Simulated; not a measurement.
Input for the program (plane-wave DFT), ZrIr:

```yaml
crystal:
  lattice:
    - [3.318, 0.0, 0.0]
    - [0.0, 3.318, 0.0]
    - [0.0, 0.0, 3.318]
  atoms:
    - { symbol: Zr, position: [0.5, 0.5, 0.5] }
    - { symbol: Ir, position: [0.0, 0.0, 0.0] }
basis:
  ecutwfc: 420
kpoints:
  mp_grid: { grid: [4, 4, 4] }
  band_path: { path: [VBM, CBM], npoints: 5 }
hamiltonian:
  xc: pbe
scf:
  occupations: { method: gaussian, width: 0.1 }
output:
  forces: true
  stress: true
  eigenvalues: true
```

Command:

```bash
dft run input.yaml --threads 1 --pin off --max-ram 1331MiB --backend cpu --events-out ev --progress --plain --runs-dir out
```

From the log (HF is the Harris–Foulkes energy, dr2 the density residual in eV):

```text
Pseudopotential: Zr, paw, valence charge 12, recommended cutoff 420 eV (normal)
Pseudopotential: Ir, paw, valence charge 17, recommended cutoff 420 eV (normal)
Crystal: 2 atoms, lattice volume = 36.528 Å³
Basis set: ecut = 420 eV, 739 PW (Γ), exchange–correlation on 48×48×48 points (8 copies of the dense FFT grid, shifted against one another)
Bands: 19, of which v1, the nominal top of the filled ones, is band 15 counted from 1 (14 counted from 0)
Symmetry: 48 space group operations
Space group: Pm-3m (ITA 221), of the structure as read, at distance tolerance 3.3e-5 Å
k-points: 10 of 64
Initial density: superposition of atomic densities, corrected by the library's trained network
SCF iter   1: HF=-16120.673369 eV  Δρ=7.30e-3  dr2=2.28e-2
SCF iter   2: HF=-16120.672755 eV  Δρ=4.84e-3  dr2=1.33e-2
SCF iter   3: HF=-16120.670770 eV  Δρ=7.37e-4  dr2=1.33e-4
SCF iter   4: HF=-16120.670762 eV  Δρ=1.53e-4  dr2=8.51e-6
SCF iter   5: HF=-16120.670756 eV  Δρ=2.35e-5  dr2=8.14e-8
SCF iter   6: F=-16120.670756 eV  HF=-16120.670756 eV  Δρ=3.72e-6  dr2=2.42e-9
SCF 1 converged in 6 iterations: F = -16120.670756 eV  dr2 = 2.42e-9
WARN: the band path's VBM lies 2.651 eV over its CBM: any gap on the run's own k-points comes from their sampling
SCF converged after 6 iterations
Free energy (F): -16120.670756 eV
E sigma→0 (E₀):  -16120.662828 eV
Entropy (-TS):   -0.015857 eV (-7.928 meV/atom)
Fermi energy:    18.749786 eV
--- Forces (eV/Å), atoms counted from 1 ---
  atom   1  Zr     0.00000000    -0.00000000     0.00000000
  atom   2  Ir    -0.00000000     0.00000000    -0.00000000
--- Stress (GPa, compression-positive) ---
       -0.558195       0.000000       0.000000
        0.000000      -0.558195       0.000000
        0.000000       0.000000      -0.558195
  P = ⅓ Tr σ = -0.5582 GPa (-5.582 kbar)
```

Settings here are deliberately varied, not converged.

Run times: of two timed runs behind this (PBE single point; inputs of 2 atoms), the shorter needed 3.1 s of wall time and the longer 12 s, on one thread (processor not recorded). The program was a development build.
